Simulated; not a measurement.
The system is CrAgS2.

```
Ag Cr S
1.0
     1.74870    1.00961    6.82700
    -1.74870    1.00961    6.82700
     0.00000   -2.01922    6.82700
Ag Cr S
1 1 2
Direct
  0.84400 0.84400 0.84400
  0.00000 0.00000 0.00000
  0.26590 0.26590 0.26590
  0.72870 0.72870 0.72870
```

A run of the program on this cell left the log below. Logs are shortened: lines on timing, memory, paths and dates and some standing lists are left out, and cuts for length are marked.

```text
Warning: RAYON_NUM_THREADS=4 ignored (pool sized by the plan → 4); use --threads N
The last accepted step is kept in <dir> (removed where the run ends without a failure and the disk answers)
LAPW: plane waves up to 8.661 Å⁻¹, error target 2.0e-3 eV per atom; small_component_spin mean_spin; S in spheres of 0.994 Å, 14 of its electrons in bands, Dirac shells []; Cr in spheres of 1.296 Å, 14 of its electrons in bands, Dirac shells []; Ag in spheres of 1.296 Å, 29 of its electrons in bands, Dirac shells [] (how accurate: hamiltonian.pseudopotentials.lapw.basis_error, Limitations)
Engine: dft, aarch64-unknown-linux-gnu
Pseudopotentials: kind: all_electron
Pseudopotential: Ag, LAPW, valence charge 29, lapw/all_electron/scalar/gaussian/Ag, Koelling and Harmon's equation, gaussian nucleus
Pseudopotential: Cr, LAPW, valence charge 14, lapw/all_electron/scalar/gaussian/Cr, Koelling and Harmon's equation, gaussian nucleus
Pseudopotential: S, LAPW, valence charge 14, lapw/all_electron/scalar/gaussian/S, Koelling and Harmon's equation, gaussian nucleus
Functional definition: PBEsol
  exchange = pbesol_x
  correlation = pbesol_c
Crystal: 4 atoms, lattice volume = 72.319 Å³
Basis set: ecut = 285.7960143651151 eV, 793 PW (Γ), FFT grids on a1−a3, a2−a3, a3, exchange–correlation at level 2
Bands: 45, of which v1, the nominal top of the filled ones, is band 36 counted from 1 (35 counted from 0)
Symmetry: 6 space group operations
Space group: R3m (ITA 160), of the structure as read, at distance tolerance 4.2e-5 Å
Magnetic group: BNS 160.65 (UNI 1295), of the structure as read, at distance tolerance 4.2e-5 Å
k-points: 85 of 729 (time reversal used)
Non-local potential: Ag, projectors of the file, none
Non-local potential: Cr, projectors of the file, none
Non-local potential: S, projectors of the file, none
Initial density: superposition of atomic densities (chi_scale 0.1, normalization cell, long waves kept (reshape's long-wave potential 0.13 eV rms))
Starting moments: Σ|m| = 3 μB on 1 of 4 sites
Initial wavefunctions: plane waves of lowest kinetic energy (no species holds an atomic orbital)
Functional: x = pbesol(κ = 0.804, μ = 0.12345679012345678), c = pbesol(β = 0.046)
iter 1 solved again at ethr=4.53e-3 eV; its pass at ethr=1.00e-1 eV (dr2=3.22e0 eV) is discarded
SCF iter   1: F=—  HF=-194848.379845 eV  |F-HF|=—  |Δ(HF+E_count)|=         —  Δρ=2.64e-2 (↑2.11e-2 ↓2.64e-2)  dr2=3.22e0  dr2_m=1.64e-2  M=2.994 μB ∫|m|=3.109 μB  β_m=0.30  ethr=4.53e-3  ⟨swp⟩=2.0  Hψ=49599  notcnv=0
Mixer restart at iter 1: flushing history
[... 94 lines left out ...]
SCF converged after 3 iterations
Magnetization: 2.9513 μB (36.9757 up, 34.0243 down)
Absolute magnetization: 3.0709 μB (∫|ρ↑−ρ↓|)
Spin contamination: 0.0457 ħ² per cell (⟨S²⟩ above its minimum at these occupations)
Per-site moments (μB) at R_I (Å): [(0.03823886661741227, 1.2404722114792608), (2.6693335756652328, 1.2404722114792608), (0.018473797253212965, 0.9516905599342076), (-0.01652680374493798, 0.9516905599342076)]
Free energy (F): -194848.006837 eV
Harris-Foulkes:  -194848.006837 eV  (|F-HF|=6.55e-9)
Internal energy: -194848.001259 eV  (E = F + TS)
E sigma→0 (E₀):  -194848.004048 eV
Entropy (-TS):   -0.005578 eV (-1.394 meV/atom)
Fermi energy:    13.685851 eV
--- Per-component energies (eV) ---
  E_band       = -6276.819994
  E_kinetic    = 201854.894818
  E_xc         = -6662.149591
  E_electrostatic = -390040.746486  (all electrons and nuclei)
  E_smearing   = -0.005578  (= −TS)
  E_closure    = 0.000000  (closes the sum)
  E_atoms      = -194824.026656  (free atoms, spherical and without spin; not in F)
  Σ components = -194848.006837   (vs F -194848.006837, Δ=0.00e0)
  Basis errors (estimates in eV, not in F): energy 9.0e-4 per atom: plane waves 8.2e-4 (4.7e-4 summed), levels above the bands 1.3e-73, relativity 2.9e-8, radial functions 8.6e-5, core shells 5.0e-7; eigenvalues (radial functions only) 1.3e-6; not estimated: angular momenta, meshes, grids; target (lapw.basis_error) 2.0e-3; muffin-tin radii S 0.952 Å, Cr 1.240 Å, Ag 1.240 Å
--- Forces (eV/Å), atoms counted from 1 ---
  atom   1  Ag     0.00000000    -0.00000000     0.00299250
  atom   2  Cr     0.00000000     0.00000000    -0.00417533
  atom   3  S      0.00000000    -0.00000000     0.00226939
  atom   4  S      0.00000000     0.00000000    -0.00109363
  max |Σ_I F_I| component: 7.07e-6 eV/Å
--- Stress (GPa, compression-positive) ---
        9.987704      -0.000000       0.000000
       -0.000000       9.987704      -0.000000
        0.000000      -0.000000       9.996501
  P = ⅓ Tr σ = 9.9906 GPa (99.906 kbar)
--- Relaxed structure (5 steps of the walk, 5 accepted, 1 SCFs on fresh bases) ---
  F+E_penalty+E_count = -194848.00683700 eV   max|allowed force component| = 4.174e-3 eV/Å   (the final SCF, on the basis selected at the relaxed cell)
  cell:  # Å, volume = 63.3889 Å³
    - [1.6621876430768168, 0.9596644831579011, 6.623114150998478]
    - [-1.6621876430768168, 0.9596644831579011, 6.623114150998478]
    - [1.4379260235068468e-33, -1.919328966364309, 6.62311415099145]
  atoms:
    - { symbol: Ag, position: [0.8456302938635091, 0.8456302938635091, 0.8456302938635091] }
    - { symbol: Cr, position: [-0.0008972987039595063, -0.0008972987039595063, -0.0008972987039595057] }
    - { symbol: S, position: [0.264914343859149, 0.264914343859149, 0.264914343859149] }
    - { symbol: S, position: [0.7289526609813016, 0.7289526609813016, 0.7289526609813014] }
```

Q: Write the input and the command behind it.

A: Relaxation of cell and atoms with PBEsol, collinear spin, ferromagnetic start. The files as run (others can give the same):

input.yaml
```yaml
crystal:
  lattice:
    - [1.7487, 1.0096124157, 6.827]
    - [-1.7487, 1.0096124157, 6.827]
    - [0.0, -2.0192248315, 6.827]
  atoms:
    - { symbol: Ag, position: [0.844, 0.844, 0.844] }
    - { symbol: Cr, position: [0.0, 0.0, 0.0], spin: 3.0 }
    - { symbol: S, position: [0.2659, 0.2659, 0.2659] }
    - { symbol: S, position: [0.7287, 0.7287, 0.7287] }
kpoints:
  mp_grid: { grid: [9, 9, 9] }
scf:
  occupations: { method: fermi_dirac, width: 0.05 }
hamiltonian:
  xc: pbesol
  pseudopotentials: { kind: all_electron, lapw: { basis_error: 0.002 } }
magnetization:
  spin_polarized: true
output:
  forces: true
  stress: true
relax:
  f_tol: 0.02
  max_steps: 60
  cell: { p_target: 10 }
```

Potentials or basis: all-electron LAPW, scalar-relativistic.
Launch:
```bash
$ dft run input.yaml --threads 4 --pin off --max-ram 12288MiB --backend cpu --events-out ev --progress --plain --runs-dir out
```

Caveat: a cell with one magnetic atom can't hold antiferromagnetic order, which such compounds often take.

Cost: the PBEsol cell relaxation behind this (4 atoms in its input) took 5.1 min of wall time on 4 threads of Arm Neoverse V2, with a peak memory of 1.1 GiB. The host was shared with other jobs. The program was a development build.
